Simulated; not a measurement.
# NaGa$_{4}$: frozen-core PAW against all-electron methods

```
CELL_PARAMETERS angstrom
-2.11150 2.11150 5.59500
2.11150 -2.11150 5.59500
2.11150 2.11150 -5.59500
ATOMIC_POSITIONS crystal
Na 0.00000 0.00000 0.00000
Ga 0.38100 0.38100 0.00000
Ga 0.61900 0.61900 0.00000
Ga 0.75000 0.25000 0.50000
Ga 0.25000 0.75000 0.50000
```

Atoms are numbered in the order listed.

The cell comes from COD entry 2106081, which wasn't checked; take it as a given geometry.

All numbers are computed: DFT, PBE, PAW with the program's default frozen-core files, scalar-relativistic; DFT, PBE, all-electron PAW with datasets made for the crystal, scalar-relativistic; DFT, PBE, all-electron LAPW, scalar-relativistic.

For PAW: a Γ-centred 9×9×11 k mesh, Fermi–Dirac smearing of 0.05 eV, cutoff 420 eV, no spin polarisation; this mesh doesn't keep the crystal's whole symmetry, which leaves small spurious terms. The crystal-made all-electron datasets (AE datasets) take a cutoff of 280 eV at this cell. LAPW targets a basis error of 0.5 meV/atom. The runs share mesh, smearing and spin set-up. Plane-wave (PAW) pressures include the program's estimate of the Pulay term.

Stress and pressure are positive in compression.

Levels count from the Fermi level.

| quantity | PAW | AE datasets | LAPW |
| --- | --- | --- | --- |
| pressure (GPa) | 2.82 | 2.84 | 2.84 |
| stress xx (GPa) | 3.13 | 3.15 | 3.15 |
| stress zz (GPa) | 2.21 | 2.23 | 2.23 |
| force on Ga2, z (eV/Å) | 1.221 | 1.222 | 1.222 |
| highest filled level at Γ (eV) | -1.770 | -1.770 | -1.770 |
| lowest empty level at Γ (eV) | 1.239 | 1.240 | 1.240 |
| highest filled level at S0 (eV) | -0.609 | -0.609 | -0.609 |
| lowest empty level at S0 (eV) | 0.701 | 0.702 | 0.702 |

PAW's pressure differs from the LAPW value by -0.02 GPa.

Cost: 3 timed runs behind this (inputs of 5 atoms) took 52 s to 3.3 min of wall time each, on 2 threads (processor not recorded). The program was a development build.
